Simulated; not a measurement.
The cell is a database entry far from equilibrium at this level of theory, probably a faulty or high-pressure entry; it serves as a test geometry alone. It is an old determination, and later ones may differ. The listed cell was then made from it by scaling, straining or moving an atom.

TiB: DFT, LDA, PAW with the program's default frozen-core files, scalar-relativistic. What sets it apart from a plain run of this crystal: equal xy, yz and zx engineering shear strains of -1 %.

Command: `dft run input.yaml --threads 1 --pin off --max-ram 3072MiB --backend cpu --events-out ev --progress --plain --runs-dir out` The run took 5 s on 1 thread of Arm Neoverse V2, on a shared host, peak memory 0.37 GiB.

```yaml
crystal:
  lattice:
    - [-0.02101, 2.090495, 2.090495]
    - [2.090495, -0.02101, 2.090495]
    - [2.090495, 2.090495, -0.02101]
  atoms:
    - { symbol: Ti, position: [0.75, 0.75, 0.75] }
    - { symbol: B, position: [0.0, 0.0, 0.0] }
kpoints:
  mp_grid: { grid: [13, 13, 13] }
scf:
  occupations: { method: fermi_dirac, width: 0.05 }
hamiltonian:
  xc: lda
  pseudopotentials: { kind: paw }
output:
  forces: true
  stress: true
  eigenvalues: true
  efg: { contact_densities: true }
```

Output (standing set-up lines are left out):

```
Crystal: 2 atoms, lattice volume = 18.547 Å³
Symmetry: 6 space group operations
Space group: R3m (ITA 160), of the structure as read, at distance tolerance 2.6e-5 Å
k-points: 231 of 2197 (time reversal used)
SCF iter   1: F=—  HF=-2596.098433 eV  |F-HF|=—  |Δ(HF+E_count)|=         —  Δρ=1.10e-2  dr2=2.16e-2  ethr=1.77e-3  ⟨swp⟩=4.7  Hψ=13674  notcnv=0
preconditioner: auto → none  [metal: Δε(μ)=0.004 eV  Ē_g=7.922 eV  σ=0.050 eV  W_gap=0.02  n_scr=8 (ndim 8)  ℏωp=22.8 eV  f_vac=0.000  D(μ)=0.91/eV (n_scr^D=8)  sad-step TF]
SCF iter   2: F=—  HF=-2596.095460 eV  |F-HF|=—  |Δ(HF+E_count)|=   2.97e-3  Δρ=7.31e-3  dr2=9.96e-3  ethr=1.44e-4  ⟨swp⟩=1.0  Hψ=4620  notcnv=0
SCF iter   3: F=—  HF=-2596.093090 eV  |F-HF|=—  |Δ(HF+E_count)|=   2.37e-3  Δρ=4.79e-4  dr2=1.67e-5  ethr=6.64e-5  ⟨swp⟩=2.0  Hψ=4432  notcnv=0
SCF iter   4: F=—  HF=-2596.093076 eV  |F-HF|=—  |Δ(HF+E_count)|=   1.37e-5  Δρ=9.17e-5  dr2=6.50e-7  ethr=1.11e-7  ⟨swp⟩=2.2  Hψ=3885  notcnv=0
iter 5 did not close the SCF: its close was put off for the readings that it lacked (scf_convergence_deferred on its scf_iter line)
SCF iter   5: F=-2596.093076 eV  HF=-2596.093076 eV  |F-HF|=1.03e-8  |Δ(HF+E_count)|=   4.97e-7  Δρ=1.14e-5  dr2=1.34e-8  ethr=4.33e-9  ⟨swp⟩=2.6  Hψ=4312  notcnv=0
SCF iter   6: F=-2596.093076 eV  HF=-2596.093076 eV  |F-HF|=1.18e-9  |Δ(HF+E_count)|=   3.93e-9  Δρ=3.06e-6  dr2=1.25e-9  ethr=8.92e-11  ⟨swp⟩=2.5  Hψ=10724  notcnv=0
SCF 1 converged in 6 iterations: F = -2596.093076 eV  dr2 = 1.25e-9
  greatest PAW one-centre occupation: 0.999 electrons in one spin orbital (limit 2), on the Ti atom at site 0 (counted from 0), in its partial waves of l = 0
SCF converged after 6 iterations
Free energy (F): -2596.093076 eV
Harris-Foulkes:  -2596.093076 eV  (|F-HF|=1.18e-9)
Internal energy: -2596.085581 eV  (E = F + TS)
E sigma→0 (E₀):  -2596.089328 eV
Entropy (-TS):   -0.007495 eV (-3.748 meV/atom)
Fermi energy:    14.956172 eV
--- Per-component energies (eV) ---
  E_band       = -89.423542
  E_kinetic    = 342.753189
  E_local      = -803.603344  (includes V_loc(G=0)·N_el)
  E_nonlocal   = 31.485026
  E_hartree    = 344.279442
  E_xc         = -134.428011
  E_vxc        = -167.172920  (∫ρ·V_xc dr)
  E_paw        = -1076.093954  (= ΣΔE_a)
  E_vpaw       = -181.444166  (= ΣTr[D̂ρ^β])
  E_aug_tail   = 0.000091  (compensation charges beyond the density's cutoff)
  E_ewald      = -1300.849803
  E_core_change = 0.371785  (= ΣΔE_core)
  E_smearing   = -0.007495  (= −TS)
  E_closure    = 0.000000  (closes the sum)
  Σ components = -2596.093076   (vs F -2596.093076, Δ=0.00e0)
--- Forces (eV/Å), atoms counted from 1 ---
  atom   1  Ti    -0.31886211    -0.31886211    -0.31886211
  atom   2  B      0.31887539     0.31887539     0.31887539
  max |Σ_I F_I| component: 1.33e-5 eV/Å
--- Stress (GPa, compression-positive) ---
      105.383882       2.771387       2.771387
        2.771387     105.383882       2.771387
        2.771387       2.771387     105.383882
  P = ⅓ Tr σ = 105.3839 GPa (1053.839 kbar)
--- PAW observables at the nuclei: V_zz in 10²¹ V/m², potentials from the cell's mean, atoms counted from 1 ---
  atom   1  Ti V_zz =    -0.152347   η = 0.0000   by run symmetry: allowed
            electrostatic potential = -2535.768487 V   contact ρ = 56427.507122 e/Å³
  atom   2  B  V_zz =    +0.049388   η = 0.0000   by run symmetry: allowed
            electrostatic potential = -335.152849 V   contact ρ = 480.853783 e/Å³
--- Band table (eV; the first three rows and the last of 231) ---
  k-point 0: bands = ["-39.2699", "-15.6978", "-15.6978", "-15.6955", "6.2168", "12.9965", "12.9965", "13.1320", "18.2144", "18.2144", "27.3553", "27.6999"]
  k-point 1: bands = ["-39.2630", "-15.7452", "-15.7042", "-15.7028", "6.3815", "12.9420", "13.0687", "13.1964", "18.1442", "18.1511", "27.2423", "27.7044"]
  k-point 2: bands = ["-39.2439", "-15.8758", "-15.7222", "-15.7220", "6.8522", "12.7824", "13.2552", "13.3823", "18.0082", "18.0322", "26.3268", "27.7178"]
  k-point 230: bands = ["-39.1361", "-16.5057", "-15.8574", "-15.8331", "9.6858", "12.6639", "13.6641", "13.8305", "19.0463", "19.2347", "20.7465", "24.8303"]
```

Spin polarisation is left out, and whether a magnetic state lies lower isn't shown here.
